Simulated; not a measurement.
The system is Re.

```
Re
1.0
     2.76080    0.00000    0.00000
    -1.38040    2.39092    0.00000
     0.00000    0.00000    4.45820
Re
2
Direct
  0.66667 0.33333 0.75000
  0.33333 0.66667 0.25000
```

Base run:

| Quantity | Value |
| --- | --- |
| Program | unnamed code |
| Functional | LDA |
| Potentials or basis | all-electron LAPW, scalar-relativistic |
| Cutoff | 281 eV (chosen from the basis error) |
| Basis error allowed | 0.001 eV/atom |
| k mesh | 11 × 11 × 6 |
| Occupations | fermi-dirac, width 0.05 eV |
| Spin | no spin polarisation |

Its results: pressure -10.0 GPa.

Task: After a change of settings the same cell gave: pressure 10.0 GPa. Which change was it?
A. functional from LDA to r2SCAN
B. functional from LDA to RPBE
C. functional from LDA to PBEsol
D. functional from LDA to PBE

Result: B.

RPBE binds less tightly than LDA, so the same cell stands under more pressure.

Time and hardware: 7 timed runs behind this (inputs of 2 atoms) took 24 to 36 s of wall time each (median 32 s), on one thread of Arm Neoverse V2. The hosts were shared with other jobs. The program was a development build.
